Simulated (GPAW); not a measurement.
The system is BP.

```
P B
1.0
     0.00000    2.26900    2.26900
     2.26900    0.00000    2.26900
     2.26900    2.26900    0.00000
P B
1 1
Cartesian
  3.4035 3.4035 3.4035
  0.0000 0.0000 0.0000
```

- Program: GPAW 26.7.0
- Task: relaxation of cell and atoms
- Functional: PBEsol
- Dispersion: D3(BJ)
- Potentials or basis: PAW data sets generated in the run's folder for this functional
- Cutoff: 800 eV
- Basis: pw
- k mesh: 10 × 10 × 10
- Occupations: fermi-dirac, width 0.05 eV
- Spin: no spin polarisation

At the start: pressure -5.2 GPa; volume 11.68 Å³/atom.

Task: How do energy, volume and symmetry change on relaxing?

Result: Over 3 steps the energy falls by 5.7 meV/atom and the volume is 11.31 Å³/atom (-3.1 %); space group F-43m (No. 216, to 0.05 Å).

The path:
```tsv
step	energy change (eV)	largest force (eV/Å)	pressure (GPa)	volume (Å³)
1	0.0000	0.0000	-5.20	23.36
2	-0.0052	0.0000	-3.91	23.17
3	-0.0113	0.0000	0.12	22.63
```

Final structure:
```
P B
1.0
     0.00000    2.24493    2.24493
     2.24493    0.00000    2.24493
     2.24493    2.24493    0.00000
P B
1 1
Direct
  0.75000 0.75000 0.75000
  0.00000 0.00000 0.00000
```

Caveat: the real-space grid changes only in steps as the cell moves.

Cost: the PBEsol+D3(BJ) cell relaxation behind this (2 atoms in its input) needed 60 s (wall time) on one thread of Arm Neoverse N1. The host was shared with other jobs.
